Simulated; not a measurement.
**Magnetic states of CoMo$_{2}$S$_{4}$**

```yaml
crystal:
  lattice:
    - [6.34808, -1.63850, 0.00000]
    - [6.34808, 1.63850, 0.00000]
    - [-5.07699, 0.00000, 10.64531]
  atoms:
    - { symbol: Co, position: [0.00000, 0.00000, 0.00000] }
    - { symbol: Mo, position: [0.25690, 0.25690, 0.15475] }
    - { symbol: Mo, position: [0.74310, 0.74310, 0.34525] }
    - { symbol: S, position: [0.36220, 0.36220, 0.01140] }
    - { symbol: S, position: [0.63780, 0.63780, 0.48860] }
    - { symbol: S, position: [0.10450, 0.10450, 0.22055] }
    - { symbol: S, position: [0.89550, 0.89550, 0.27945] }
    - { symbol: Co, position: [0.00000, 0.00000, 0.50000] }
    - { symbol: Mo, position: [0.25690, 0.25690, 0.65475] }
    - { symbol: Mo, position: [0.74310, 0.74310, 0.84525] }
    - { symbol: S, position: [0.36220, 0.36220, 0.51140] }
    - { symbol: S, position: [0.63780, 0.63780, 0.98860] }
    - { symbol: S, position: [0.10450, 0.10450, 0.72055] }
    - { symbol: S, position: [0.89550, 0.89550, 0.77945] }
```

All energies were calculated with an electronic-structure code (r2SCAN; 500 eV; 7×7×2 Γ-centred mesh; fermi-dirac occupations of width 0.050 eV). The atoms are fixed and numbered as listed; spin is collinear, without spin-orbit coupling.

The cycle has several fixed points for this cell. Moments (μB):

| state | Co1 | Co8 | other atoms together | size of the net moment a cell |
| --- | --- | --- | --- | --- |
| A | 0.00 | 0.00 | 0.00 | 0.00 |
| B | 1.86 | 1.86 | -0.12 | 3.50 |
| C | 1.84 | -1.84 | 0.00 | 0.00 |

Site moments are taken in small spheres that don't touch (radius about 0.4 of the atom's shortest bond), so those of the magnetic atoms read low, and they needn't add up to the net moment. State A was run without spin polarisation.

Question: Which state has the lowest energy at zero smearing, and how far up are the others?

Answer: State B (parallel moments) is lowest; C (antiparallel, compensated) lies 2.9 meV above it, A (without moments) lies 69 meV above it, all counted an atom of the cell.

Question: Which states have a gap on the mesh, and what pressure does each exert on this cell?

Answer: A: no gap, -3.9 GPa; B: no gap, 0.2 GPa; C: no gap, 0.1 GPa (positive in compression). Moments take up room: without them the pressure is lower, so that state wants a smaller cell.

Question: How much does the cell gain by forming moments?

Answer: 69 meV an atom of the cell, or 480 meV for each Co atom, against state A, which has none. In a metal like this the level decides whether moments form at all, so this is no ordering energy.

The cell is that of a Crystallography Open Database entry, unchanged but doubled along one cell vector so that moments can oppose.

Caveats: only orders that fit this cell and collinear spins were tried, so the true order may need a larger cell or canted moments; atoms and cell are not relaxed, and each state would relax in its own way; semilocal functionals without U often misplace the states of 3d oxides, halides and chalcogenides; a gapless lowest state in a 3d oxide, halide or chalcogenide is often a failure of the level, in order as well as gap; r2SCAN overestimates the moments and magnetic energies of itinerant metals, and can make a paramagnetic metal magnetic; the k mesh is coarse, so differences of a few meV are uncertain where a state is a metal; one start a pattern, so a lower state of the same pattern may exist; the nearest magnetic pairs stand parallel in every state found, so their coupling isn't measured; the atoms stand off equilibrium, with forces up to 0.7 eV/Å.
